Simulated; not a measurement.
## Does relaxation matter for the field gradients of CeSiO4?

Start: an entry of the Crystallography Open Database (COD), taken as it stands.

Space group I4_1/amd:1 (No. 141); a = 6.9564, c = 6.1953 Å.

| site | Wyckoff | site symmetry | x | y | z |
| --- | --- | --- | --- | --- | --- |
| Ce | 4a | -4m2 | 0.0000 | 0.5000 | 0.2500 |
| Si | 4b | -4m2 | 0.5000 | 0.0000 | 0.2500 |
| O | 16h | .m. | 0.5000 | 0.3202 | 0.8239 |

One atom of each set is listed; the run and its k-mesh use a cell of 12 atoms with edges of 5.81, 5.81, 5.81 Å.

All values are calculated (DFT, PBE, plane waves and PAW, scalar-relativistic, 420 eV cutoff, Γ-centred 5×5×5 k-points, Fermi–Dirac smearing 0.02 eV), not measured.

The largest force at the start is 1.1 eV/Å. Relaxing the ions at fixed cell moves them by 0.045 Å at most (atom 10, O) and 0.037 Å rms.

```csv
site,moved (Å),first shell before,first shell after,V_zz before (10²¹ V/m²),η before
Ce,0.000,8 O at 2.27–2.36 Å,8 O at 2.28–2.41 Å,-2.81,0.00
Si,0.000,4 O at 1.66 Å,4 O at 1.63 Å,-2.29,0.00
O,0.045,"1 Si at 1.66 Å, 2 Ce at 2.27–2.36 Å","1 Si at 1.63 Å, 2 Ce at 2.28–2.41 Å",4.73,0.34
```

(1) What are V_zz and η after the relaxation?

## Answers

(1) 

| site | V_zz after | η after | change of V_zz |
| --- | --- | --- | --- |
| Ce | -0.054 | 0.00 | +2.76 |
| Si | -1.81 | 0.00 | +0.48 |
| O | 4.19 | 0.54 | -0.54 |

The largest change of V_zz is on Ce, from -2.81 to -0.054. In per cent, |V_zz| changes by -98 on Ce, -21 on Si, -12 on O (all sites that start above 0.5). Where |V_zz| stays above 0.1, η moves most on O, from 0.34 to 0.54.

Without spin–orbit coupling the gradients at and beside Ce can be off by some per cent, at some sites by more.
Before: At this cell the PBE pressure is 6 GPa, so with PBE the cell would grow if it were relaxed.
After: At this cell the PBE pressure is 7 GPa, so with PBE the cell would grow if it were relaxed.

Timing: of two timed runs behind this (inputs of 12 atoms), the shorter needed 13 s of wall time and the longer 30 s, on one thread of Arm Neoverse V2. Launch command: `dft run input.yaml --threads 1 --pin off --max-ram 2560MiB --backend cpu --events-out ev --progress --plain --runs-dir out`. The hosts were shared, so the times are rough. The program was a development build.
